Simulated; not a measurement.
Computed with DFT PBE, scalar-relativistic, plane waves, PAW. All cells share a 420 eV cutoff and Γ-centred k meshes spaced at most about 0.3 Å⁻¹ (about 0.25 or finer for metals, 2π included). Collinear spin in cells that started with moments and kept them past the coarse steps, no spin elsewhere.

These are static total energies at zero pressure.

Two relaxed structures of TiAl₂:

A. (no spin)

Space group P4/mmm (No. 123). a = 4.973 Å, b = 4.973 Å, c = 5.076 Å, α = 90.00°, β = 90.00°, γ = 90.00°
```csv
atom,site,symmetry,x,y,z
Ti,2f,mmm.,0.5000,0.0000,0.0000
Al,1a,4/mmm,0.0000,0.0000,0.0000
Al,2h,4mm,0.5000,0.5000,0.2478
Al,1b,4/mmm,0.0000,0.0000,0.5000
```

B. (site moments Ti 0.6 μB)

Space group P-6m2 (No. 187). a = 4.543 Å, b = 4.543 Å, c = 2.824 Å, α = 90.00°, β = 90.00°, γ = 120.00°
| atom | site | symmetry | x | y | z |
| --- | --- | --- | --- | --- | --- |
| Ti | 1b | -6m2 | 0.0000 | 0.0000 | 0.5000 |
| Al | 1d | -6m2 | 0.3333 | 0.6667 | 0.5000 |
| Al | 1e | -6m2 | 0.6667 | 0.3333 | 0.0000 |

Question: Which form is favoured at zero pressure, and by what margin per atom?

Answer: B is lower, by 0.44 eV/atom. A has space group P4/mmm (No. 123), 20.9 Å³/atom and no gap on its mesh; B has space group P-6m2 (No. 187), 16.8 Å³/atom and no gap. Counting all near atoms (those within 1.25 times the shortest distance at each site; a plus sign parts nearer from farther groups; a slash parts the counts of unlike sites), A has Ti 2+4, Al 2/6 and B has Ti 11, Al 11/14. Their magnetic states differ too, which can make part of the margin. The denser one is the lower, and pressure would at first widen the difference. Even the lower one lies +0.04 eV/atom against the reference forms of the elements (uncorrected), so neither is stable at this level. In A, Ti is surrounded by 2 Al at 2.49 Å, 4 Al at 2.79 Å and 4 Ti at 3.52 Å; Al on a site of symmetry 4/mmm is surrounded by 4 Ti at 2.49 Å and 2 Al at 2.54 Å; Al on a site of symmetry 4mm is surrounded by 2 Al at 2.52–2.56 Å and 4 Ti at 2.79 Å; 1 more site not described. In B, Ti has 3 Al at 2.62 Å, 2 Ti at 2.82 Å and 6 Al at 2.98 Å; Al on its first site is surrounded by 3 Ti at 2.62 Å and 8 Al at 2.82–2.98 Å; Al on its second site is surrounded by 8 Al at 2.82–2.98 Å and 6 Ti at 2.98 Å. Both come from invented guesses. A third cell relaxed alike, in Cmmm (a cell as deposited in COD), lies 0.46 eV/atom below the lower of the two.

The magnetic state reached may not be the lowest. Cells relaxed within their symmetry can be saddle points. Some structure types and database cells were kept out of the candidates from the start, so a known form may be missing.

The preference for B fits metallic bonding. Delocalised Al s and p electrons and Ti d states generally gain more from many neighbours than from a few short contacts, and A is an open framework in which some Al atoms have only two close neighbours. B is in effect an ordered variant of the ω structure, with Ti and Al sharing a honeycomb layer and the remaining Al between the layers.

Dense packing alone does not make a good aluminide, however. The Cmmm cell lies a further 0.46 eV/atom below B, which places it below the elements and agrees with the known exothermic formation of titanium aluminides. It probably belongs to the fcc-derived superstructures typical of this composition range, where the ordering favours Ti d–Al p hybridisation. The ranking of A and B therefore compares two unfavourable arrangements. The Ti moment in B may reflect a high density of d states at the Fermi level in that structure, and is no evidence that TiAl₂ as prepared is magnetic.

Time and hardware: 3 of the runs behind this (PBE cell relaxation; inputs of 3 to 6 atoms) took 73 s to 2.4 min of wall time each, on one thread of Arm Neoverse V1. Launch command: `dft run input.yaml --threads 1 --pin off --max-ram 2560MiB --backend cpu --events-out ev --progress --plain --runs-dir out`. The hosts were shared, so the times are rough. The program was a development build.
